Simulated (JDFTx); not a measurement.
**RbH under changes of volume**

One of the cells (27.503 Å³/atom); the others are scaled copies at fixed shape and fractional positions:

```xyz
2
Lattice="0.0000 3.0185 3.0185 3.0185 0.0000 3.0185 3.0185 3.0185 0.0000" Properties=species:S:1:pos:R:3 pbc="T T T"
Rb    0.0000    0.0000    0.0000
H     3.0185    3.0185    3.0185
```

| Quantity | Value |
| --- | --- |
| Program | JDFTx 1.7.0 (patched build) |
| Functional | LDA |
| Potentials or basis | PseudoDojo-SR-LDA-0.4.1-standard with smoothed tails |
| Cutoff | 1007 eV |
| Density cutoff | 8055 eV |
| k mesh | 8 × 8 × 8 |
| Occupations | fermi-dirac, width 0.05 eV |
| Spin | no spin polarisation |

```csv
volume (Å³/atom),energy over the lowest point (meV/atom),pressure (GPa),gap on the mesh (eV)
25.852,0.00,-0.9,2.49
26.402,3.32,-1.1,2.51
26.953,7.38,-1.3,2.52
27.503,12.11,-1.5,2.54
28.053,17.45,-1.6,2.55
28.603,23.32,-1.8,2.56
29.153,?,?,?
```

Question: What does the run at 29.153 Å³/atom give?

Answer: Energy over the lowest point 29.66 meV/atom; pressure -1.9 GPa; gap on the mesh 2.56 eV.

Worked out: A Birch-Murnaghan fit of order 3 (a polynomial in V^(-2/3)) to the other rows has no minimum within the range. It gives 29.69 meV/atom at 29.153 Å³/atom, against the run's 29.66, and -dE/dV = -1.9 GPa, against -1.9. A straight line through the other rows of the gap, of slope 0.693 eV per unit of ln V (its deformation potential), extrapolates to 2.58 eV, against the run's 2.56.

Energies are extrapolated to zero smearing.

A mesh can miss the band edges. Spin-orbit coupling on Rb is left out.

Time and hardware: 7 timed runs behind this (LDA equation of state; inputs of 2 atoms) took 65 to 70 s of wall time each (median 69 s), on one thread of Arm Neoverse V1. Launch command: `jdftx -c 1 -i RbH.in -o RbH.out`. The hosts were shared with other jobs, which can slow a run.
